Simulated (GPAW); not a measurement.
# SiO2 (P4_2/mnm) in GPAW: single point with LDA

Aim: the single point of SiO2 with LDA.

Program: GPAW 26.7.0. These are calculated values, not measurements. Logs are shortened: lines on timing, memory, paths and dates and some standing lists are left out, and cuts for length are marked. The log counts tension as positive stress, the text compression.

## Step 1: The structure

The structure is tetragonal, space group P4_2/mnm (No. 136). The conventional cell has a = 4.233 Å, b = 4.233 Å, c = 2.693 Å, α = 90.00°, β = 90.00°, γ = 90.00°. Around Si (site symmetry mmm) lie 6 O at 1.78 to 1.84 Å. Around O (site symmetry m2m) lie 3 Si at 1.78 to 1.84 Å.

The cell comes from a database or a generator and needn't be the stable form of this composition.

## Step 2: Single point, LDA

run.py

```python
from ase import Atoms
from ase.dft.bandgap import bandgap
from ase.io import write
from ase.units import GPa
from gpaw import GPAW, PW

atoms = Atoms(['Si', 'Si', 'O', 'O', 'O', 'O'],
              cell=[[4.233169, 0.0, 0.0],
                    [0.0, 4.233169, 0.0],
                    [0.0, 0.0, 2.693495]],
              scaled_positions=[[0.0, 0.0, 0.0],
                                [0.5, 0.5, 0.5],
                                [0.806839, 0.193161, 0.5],
                                [0.306839, 0.306839, 0.0],
                                [0.193161, 0.806839, 0.5],
                                [0.693161, 0.693161, 0.0]],
              pbc=True)

calc = GPAW(mode=PW(600),
            xc='LDA',
            kpts={'size': (5, 5, 8), 'gamma': True},
            occupations={'name': 'fermi-dirac', 'width': 0.05},
            nbands=30,
            maxiter=120,
            txt='gpaw.txt')
atoms.calc = calc
energy = atoms.get_potential_energy()
forces = atoms.get_forces()
stress = atoms.get_stress()
calc.write('gs.gpw')
write('result.traj', atoms)
print(f'Energy: {energy:.6f} eV')
print('Forces (eV/A):')
print(forces.round(4))
print('Stress (GPa):', (stress / GPa).round(3))
print('Fermi level:', round(calc.get_fermi_level(), 4), 'eV')
print(f'Gap: {bandgap(calc)[0]:.4f} eV, direct: {bandgap(calc, direct=True)[0]:.4f} eV')
```

Potentials or basis: the program's PAW data sets (release 1.2.1) made for this functional, pw.

Run with:

```sh
OMP_NUM_THREADS=1 python run.py
```

gpaw.txt:

```text
__  _  _
 | _ |_)|_||  |
 |__||  | ||/\| - 26.7.0

Input parameters:
  mode=PW(ecut=600.0),
  kpts=MonkhorstPack(size=(5, 5, 8), gamma=True),
  maxiter=120,
  nbands=30,
  occupations=Occupations(name='fermi-dirac', width=0.05),
  xc=XC(name='LDA')

Diagonalizing LCAO Hamiltonian
Converting LCAO to pw mode
    .---------.
   /|         |
  / |O        |
 *  .--Si-----.
 | /      O  /
 |/  O      /
 Si--------*

Atoms  # Å, Bohr magnetons
|   | symbol |        x |        y |        z |    initial magnetic moments |
|---|--------|----------|----------|----------|-----------------------------|
| 0 |     Si | 0.000000 | 0.000000 | 0.000000 | ( 0.0000,  0.0000,  0.0000) |
| 1 |     Si | 2.116585 | 2.116585 | 1.346747 | ( 0.0000,  0.0000,  0.0000) |
| 2 |      O | 3.415486 | 0.817683 | 1.346747 | ( 0.0000,  0.0000,  0.0000) |
| 3 |      O | 1.298901 | 1.298901 | 0.000000 | ( 0.0000,  0.0000,  0.0000) |
| 4 |      O | 0.817683 | 3.415486 | 1.346747 | ( 0.0000,  0.0000,  0.0000) |
| 5 |      O | 2.934268 | 2.934268 | 0.000000 | ( 0.0000,  0.0000,  0.0000) |

Unit cell  # Å
| periodic |        x |        y |        z |  lengths |    angles |
|----------|----------|----------|----------|----------|-----------|
|      yes | 4.233169 | 0.000000 | 0.000000 | 4.233169 | 90.000000 |
|      yes | 0.000000 | 4.233169 | 0.000000 | 4.233169 | 90.000000 |
|      yes | 0.000000 | 0.000000 | 2.693495 | 2.693495 | 90.000000 |

Number of symmetries: 8
Symmetry operations  # r_c * U_cc + t_c -> r_c
|   | kind |            matrix            |
|---|------|------------------------------|
| 0 |  E   |  1, 0, 0,  0, 1, 0,  0, 0, 1 |
| 1 |  σ   |  1, 0, 0,  0, 1, 0,  0, 0,-1 |
| 2 |  σ   |  0, 1, 0,  1, 0, 0,  0, 0, 1 |
| 3 |  C2  |  0, 1, 0,  1, 0, 0,  0, 0,-1 |
| 4 |  σ   |  0,-1, 0, -1, 0, 0,  0, 0, 1 |
| 5 |  C2  |  0,-1, 0, -1, 0, 0,  0, 0,-1 |
| 6 |  C2  | -1, 0, 0,  0,-1, 0,  0, 0, 1 |
| 7 |  i   | -1, 0, 0,  0,-1, 0,  0, 0,-1 |

BZ-sampling:
  Number of BZ points: 200
  Number of IBZ points: 45

  Monkhorst-Pack size: [5, 5, 8]
  Monkhorst-Pack shift: [0.0, 0.0, 0.0625]

K-points  # in reciprocal-cell coordinates
|     |                                coordinates |     weight |
|-----|--------------------------------------------|------------|
|   0 | (  0.00000000,   0.00000000,   0.00000000) | 0.00500000 |
|   1 | (  0.00000000,   0.00000000,   0.12500000) | 0.01000000 |
|   2 | (  0.00000000,   0.00000000,   0.25000000) | 0.01000000 |
|   3 | (  0.00000000,   0.00000000,   0.37500000) | 0.01000000 |
|   4 | (  0.00000000,   0.00000000,   0.50000000) | 0.00500000 |
|   5 | (  0.20000000,  -0.20000000,   0.00000000) | 0.01000000 |
|   6 | (  0.20000000,  -0.20000000,   0.12500000) | 0.02000000 |
|   7 | (  0.20000000,  -0.20000000,   0.25000000) | 0.02000000 |
|   8 | (  0.20000000,  -0.20000000,   0.37500000) | 0.02000000 |
|   9 | (  0.20000000,  -0.20000000,   0.50000000) | 0.01000000 |
| ... |                                            |            |
|  44 | (  0.40000000,   0.40000000,   0.50000000) | 0.01000000 |

Plane wave coefficients: 1634
Cutoff: 600.0 eV

Spin-components: 1 (collinear spins)
Bands:           30
Projectors:      30
Spin-degeneracy: 2
Datatype:        complex128

Parallelization:
  kpt:    1
  domain: 1
  band:   1

Density:
  Valence electrons: 32.0
  Components: 1
  Grid points: [24 24 16]
  Charge: 0.0  # |e|

Potential:
  Grid points: [24 24 16]

species:
  Si:
    name:    Silicon
    Z:       14.0
    valence: 4
    core:    10
    charge:  0.0  # [|e|]
    compensation charges:
      type: gauss
      rc: 0.33  # [Å]
      lmax: 2
    cutoffs:
      filter: 1.86  # [Å]
      core: 2.06  # [Å]
    projectors
    | kind |    occ | energy [eV] | rcut [Å] |
    |------|--------|-------------|----------|
    |   3s |  2.000 |     -10.878 |    1.058 |
    |   3p |  2.000 |      -4.162 |    1.058 |
    |    s |        |      16.334 |    1.058 |
    |    p |        |      23.049 |    1.058 |
    |    d |        |       0.000 |    1.058 |

    Using partial waves for Si as LCAO basis

  O:
    name:    Oxygen
    Z:       8.0
    valence: 6
    core:    2
    charge:  0.0  # [|e|]
    compensation charges:
      type: gauss
      rc: 0.21  # [Å]
      lmax: 2
    cutoffs:
      filter: 1.17  # [Å]
      core: 0.83  # [Å]
    projectors
    | kind |    occ | energy [eV] | rcut [Å] |
    |------|--------|-------------|----------|
    |   2s |  2.000 |     -23.752 |    0.688 |
    |   2p |  4.000 |      -9.195 |    0.598 |
    |    s |        |       3.459 |    0.688 |
    |    p |        |      18.016 |    0.598 |
    |    d |        |       0.000 |    0.619 |

    Using partial waves for O as LCAO basis

Reference energy: -23829.058639  # eV

eigensolver:
  PPCG
  Converge bands: occupied
  niter=2

density mixing:
  MSR1-Mixer
  Pratt-step length: 0.05
  Maximum mixing coefficient: 0.75
  Old densities: 10
  SVD Regularization: 0.005
  Good broyden scale: 1.0
  Trust region scale: 1.0
  Backstep threshold: 4.0
  History deletion threshold: 6.0
  Fourier metric: weight=20.0, sigma=0.015

occupation numbers:
  Fermi-Dirac:
    width: 0.0500  # eV

poisson solver:
  ecut: 4800.0  # eV

xc functional:
  name: None

convergence criteria:
- Maximum [total energy] change in last 3 cyles: 0.0005 eV / valence electron
- Maximum integral of absolute [dens]ity change: 0.0001 electrons / valence electron
- Maximum integral of absolute [eigenst]ate change: 4e-08 eV^2 / valence electron
maximum number of iterations: 120

SCF iterations
|iter     | |      energy | eigst |  dens |
|---------|-|-------------|-------|-------|
|iter:   1| |  -56.340412 | +0.08 |       |
|iter:   2| |  -55.313775 | -2.14 | -0.76 |
|iter:   3| |  -52.150919 | -1.20 | -0.81 |
|iter:   4| |  -52.158595 | -3.42 | -1.43 |
|iter:   5| |  -52.164540c| -3.95 | -1.76 |
|iter:   6| |  -52.164582c| -6.03 | -3.07 |
|iter:   7| |  -52.164589c| -6.65 | -3.52 |
|iter:   8| |  -52.164587c| -7.17 | -3.93 |
|iter:   9| |  -52.164587c| -8.49c| -4.54c|

Converged in 9 steps
Energy contributions relative to reference atoms: (reference = -23829.058639)

Energy contributions:
  Kinetic:          36.262372
  Coulomb:         -30.738401
  Zero:              0.482043
  External:          0.000000
  Xc:              -58.170601
  Entropy:          -0.000000
  Spinorbit:         0.000000
  ----------------------------
  Free energy:     -52.164587
  Extrapolated:    -52.164587

dipole moment: (-9.042950, -9.042950, -20.788511)  # |e|*Ang

Fermi level: 8.864
Eigenvalues  # (at kpt = [0.000, 0.000, 0.000])
| band index |      eig [eV] | occ [0-2] |
|------------|---------------|-----------|
|          0 |       -14.138 |     2.000 |
|        ... |               |           |
|          8 |         2.627 |     2.000 |
|          9 |         2.895 |     2.000 |
|         10 |         4.841 |     2.000 |
|         11 |         4.841 |     2.000 |
|         12 |         5.399 |     2.000 |
|         13 |         7.073 |     2.000 |
|         14 |         7.073 |     2.000 |
|         15 |         7.901 |     2.000 |
|         16 |        12.935 |     0.000 |
|         17 |        14.235 |     0.000 |
|         18 |        16.037 |     0.000 |
|         19 |        16.037 |     0.000 |
|         20 |        18.575 |     0.000 |
|         21 |        19.142 |     0.000 |
|         22 |        21.427 |     0.000 |
|         23 |        21.427 |     0.000 |
|        ... |               |           |
|         29 |        25.537 |     0.000 |

Gap: 5.034 eV
Transition (v -> c):
  (s=0, k=0, n=15, [0.00, 0.00, 0.00]) -> (s=0, k=0, n=16, [0.00, 0.00, 0.00])
No difference between direct/indirect transitions

Forces  # eV/Ang
|        x |        y |       z |
|----------|----------|---------|
| -0.00000 |  0.00000 | 0.00000 |  # Si   0
|  0.00000 |  0.00000 | 0.00000 |  # Si   1
|  0.02658 | -0.02658 | 0.00000 |  # O    2
|  0.02656 |  0.02656 | 0.00000 |  # O    3
| -0.02658 |  0.02658 | 0.00000 |  # O    4
| -0.02656 | -0.02656 | 0.00000 |  # O    5

Stress tensor  # eV/Ang^3
|        x |        y |        z |
|----------|----------|----------|
| 0.114053 | 0.000000 | 0.000000 |
| 0.000000 | 0.114053 | 0.000000 |
| 0.000000 | 0.000000 | 0.109105 |

# Writing to gs.gpw (mode='')
```

Wall time 66 s (1 thread of Intel Xeon at 2.50GHz (Skylake/Cascade Lake), shared host); peak memory 0.19 GiB.

What came out:

```
Free energy            : -52.1646 eV
Pressure               : -18.0 GPa
Largest force          : 0.038 eV/Å
Band gap on the k mesh : 5.03 eV, direct
```

Forces in eV/Å, atoms in the order of the input:
```
Si   0.000  0.000  0.000
Si   0.000  0.000  0.000
O    0.027 -0.027  0.000
O    0.027  0.027  0.000
O   -0.027  0.027  0.000
O   -0.027 -0.027  0.000
```

Caveat: the cutoff is short for stress and forces, so pressures can be off by a GPa or more; so large a pressure means that the cell lies far from this level's equilibrium, or that cutoff or potentials fall short.
